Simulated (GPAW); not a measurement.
Wanted: an ASE script for a GPAW 26.7.0 run.

```
Task                : single point
Functional          : PBEsol
Potentials or basis : PAW data sets generated in the run's folder for this functional
Cutoff              : 600 eV
Basis               : pw
k mesh              : 8 × 8 × 3
Occupations         : fermi-dirac, width 0.05 eV
Spin                : no spin polarisation
Maxiter             : 150
```

HgS:

```
Hg S
1.0
     4.14500    0.00000    0.00000
    -2.07250    3.58968    0.00000
     0.00000    0.00000    9.49600
Hg S
3 3
Cartesian
  0.5807 1.0058 0.0000
  -1.4918 2.5838 3.1653
  2.9836 0.0000 6.3307
  1.0593 1.8347 4.7480
  -1.0132 1.7550 7.9133
  2.0265 0.0000 1.5827
```

Measurements of this composition are mostly on another form, of space group No. 152.

One way to write it, as run:

run.py

```python
from ase import Atoms
from ase.dft.bandgap import bandgap
from ase.io import write
from ase.units import Bohr, GPa
from gpaw import GPAW, PW, setup_paths
from gpaw.elf import elf_from_dft_calculation

setup_paths.insert(0, '.')

atoms = Atoms(['Hg', 'Hg', 'Hg', 'S', 'S', 'S'],
              cell=[[4.145, 0.0, 0.0],
                    [-2.0725, 3.5896752987, 0.0],
                    [0.0, 0.0, 9.496]],
              scaled_positions=[[0.2802, 0.2802, 0.0],
                                [0.0, 0.7198, 0.3333333333],
                                [0.7198, 0.0, 0.6666666667],
                                [0.5111, 0.5111, 0.5],
                                [0.0, 0.4889, 0.8333333333],
                                [0.4889, 0.0, 0.1666666667]],
              pbc=True)

calc = GPAW(mode=PW(600),
            xc='PBEsol',
            kpts={'size': (8, 8, 3), 'gamma': True},
            occupations={'name': 'fermi-dirac', 'width': 0.05},
            nbands=44,
            convergence={'density': 1e-05, 'energy': 1e-05},
            maxiter=150,
            txt='gpaw.txt')
atoms.calc = calc
energy = atoms.get_potential_energy()
forces = atoms.get_forces()
stress = atoms.get_stress()
calc.write('gs.gpw')
write('result.traj', atoms)
print(f'Energy: {energy:.6f} eV')
print('Forces (eV/A):')
print(forces.round(4))
print('Stress (GPa):', (stress / GPa).round(3))
print('Fermi level:', round(calc.get_fermi_level(), 4), 'eV')
print(f'Gap: {bandgap(calc)[0]:.4f} eV, direct: {bandgap(calc, direct=True)[0]:.4f} eV')

# fields on the real-space grid
write('density.cube', atoms, data=calc.get_pseudo_density() * Bohr**3)
write('potential.cube', atoms, data=calc.get_electrostatic_potential())
write('elf.cube', atoms, data=elf_from_dft_calculation(calc).data)
```

Potentials or basis: PAW data sets generated in the run's folder for this functional, pw.

Command:

```console
$ gpaw-setup -f PBEsol Hg S
$ OMP_NUM_THREADS=1 python run.py
```

Results of the run:

```
Pressure               : 1.0 GPa
Largest force          : 0.290 eV/Å
Band gap on the k mesh : 1.37 eV, indirect (least direct gap 1.40 eV)
```

Caveat: spin-orbit coupling is left out, which moves the levels of the heavy elements; an odd mesh through Γ misses points on the zone boundary, where band edges often lie.

Run time: 4 min on 1 thread of Arm Neoverse V2, with other jobs on the host, peak memory 0.44 GiB.
